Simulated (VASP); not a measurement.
Input of a VASP 6.6.1 run:

INCAR

```
PREC     = Accurate       # precision mode
ENCUT    = 520            # plane-wave cutoff, eV
EDIFF    = 1E-7           # SCF threshold, eV
ISMEAR   = 0              # smearing method
SIGMA    = 0.1            # smearing width, eV
LREAL    = False          # projectors in reciprocal space
LASPH    = True           # aspherical terms in the spheres
NELM     = 100            # most SCF steps
ALGO     = Normal         # electronic algorithm
ISIF     = 2              # what is computed and relaxed
LWAVE    = False          # write WAVECAR
LCHARG   = True           # write CHGCAR
GGA      = PE             # functional
LELF     = True           # ELF
LVHAR    = True         
NBANDS   = 34             # bands
```

KPOINTS

```
regular mesh
0
Gamma
  8 8 8
```

File POSCAR:

```
Sc3InN
1.0
    4.4482000000      0.0000000000      0.0000000000
    0.0000000000      4.4482000000      0.0000000000
    0.0000000000      0.0000000000      4.4482000000
Sc In N
3 1 1
Direct
    0.5000000000      0.5000000000      0.0000000000
    0.0000000000      0.5000000000      0.5000000000
    0.5000000000      0.0000000000      0.5000000000
    0.0000000000      0.0000000000      0.0000000000
    0.5000000000      0.5000000000      0.5000000000
```

Potentials or basis: VASP PAW PBE potentials, release 64 (Sc_sv, In_d, N).

Run with:

```bash
$ cat potpaw_PBE.64/Sc_sv/POTCAR potpaw_PBE.64/In_d/POTCAR potpaw_PBE.64/N/POTCAR > POTCAR
$ mpirun -np 1 vasp_std > vasp.out
```

Problem. What does it give for the pressure?

Solution. 1.9 GPa.

Problem. Predict the band gap on the k mesh.

Solution. None (metal or under the smearing width).

Timing: the PBE single point behind this (5 atoms in its input) took 56 s (wall time) on one MPI rank of Intel Xeon 6975P-C (Granite Rapids). The host was shared with other jobs.
